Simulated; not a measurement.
YbB6:

```xyz
7
Lattice="4.1444 0.0000 0.0000 0.0000 4.1444 0.0000 0.0000 0.0000 4.1444" Properties=species:S:1:pos:R:3 pbc="T T T"
Yb    0.0000    0.0000    0.0000
B     2.0722    2.0722    3.2865
B     2.0722    2.0722    0.8579
B     2.0722    3.2865    2.0722
B     3.2865    2.0722    2.0722
B     2.0722    0.8579    2.0722
B     0.8579    2.0722    2.0722
```

Base run:

* Program: an electronic-structure code
* Functional: PBE
* Potentials or basis: built-in PAW
* Cutoff: 420 eV (not typed: the program's choice for these potentials)
* k mesh: 5 × 5 × 5
* Occupations: fermi-dirac, width 0.05 eV
* Spin: collinear spin, ferromagnetic start
* Starting moments: [1.0, 0.0, 0.0, 0.0, 0.0, 0.0, 0.0] μB

Its results: band gap on the k mesh none (metal or under the smearing width); pressure 0.0 GPa; net moment 0.00 μB per cell; largest force 1.621 eV/Å.

**Question.** The run is repeated on the same cell with these changes: functional from PBE to LDA. What comes out?

**Answer.** Band gap on the k mesh none (metal or under the smearing width); pressure -7.4 GPa; net moment 0.00 μB per cell; largest force 1.397 eV/Å.

LDA binds more tightly than PBE, so the same cell stands under less pressure.

Caveats: spin-orbit coupling is left out, which moves the levels of the heavy elements; without U or exact exchange the f levels are misplaced, which can shift volumes; forces of over 1 eV/Å show positions far from the minimum, so gaps and moduli don't describe the material at rest; the starting moments weren't kept; the PAW data sets come from PBE, with cores solved anew for the run's functional, which leaves a small shift of forces and pressure (some runs).

Wall time of the runs with 7 atoms in the input: PBE band structure, 2.5 s; LDA band structure, 3.9 s. They ran on 4 threads of Intel Xeon 6975P-C (Granite Rapids). Launch command: `dft run input.yaml --threads 4 --pin off --max-ram 11264MiB --backend cpu --events-out ev --progress --plain --runs-dir out`. This isn't a like-for-like benchmark. The hosts were shared with other jobs. The program was a development build.
